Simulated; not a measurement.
Crystal: YSb.

```
Sb Y
1.0
     0.00000    3.09500    3.09500
     3.09500    0.00000    3.09500
     3.09500    3.09500    0.00000
Sb Y
1 1
Cartesian
  0.0000 0.0000 0.0000
  3.0950 3.0950 3.0950
```

Base run:

| Quantity | Value |
| --- | --- |
| Program | unnamed code |
| Functional | LDA |
| Potentials or basis | built-in PAW |
| Cutoff | 420 eV |
| Density cutoff | 1680 eV |
| k mesh | 8 × 8 × 8 |
| Occupations | fermi-dirac, width 0.05 eV |
| Spin | no spin polarisation |

Its results: band gap on the k mesh none (metal or under the smearing width); pressure -3.9 GPa.

Problem. After a change of settings the same cell gave: band gap on the k mesh none (metal or under the smearing width); pressure 3.5 GPa. Which change was it?
A. functional from LDA to PBEsol; spin from no spin polarisation to spin-orbit coupling, no magnetisation; potential files from those of the base run to others of the same set
B. k mesh from 8 × 8 × 8 to 6 × 6 × 6; spin from no spin polarisation to spin-orbit coupling, no magnetisation; potential files from those of the base run to others of the same set
C. functional from LDA to PBEsol
D. functional from LDA to BLYP

Solution. D.

BLYP binds less tightly than LDA, so the same cell stands under more pressure.

Caveats: the PAW data sets come from PBE, with cores solved anew for the run's functional, which leaves a small shift of forces and pressure; the potentials were made for another functional, which shifts forces and pressure (some runs).

Not every run made on this cell is shown here.

Time and hardware: 14 timed runs behind this (inputs of 2 atoms) took 1 to 35 s of wall time each (median 3.9 s), on 2 threads of various Arm Neoverse and Intel Xeon processors. Among them: LDA single point, 1 s; PBEsol+U band structure (5 runs), 3.7 to 4 s each; LDA band structure, 4 s; PBEsol band structure with spin-orbit coupling, 35 s. Each time covers all that its run computed. The hosts were shared, and the program was a development build.
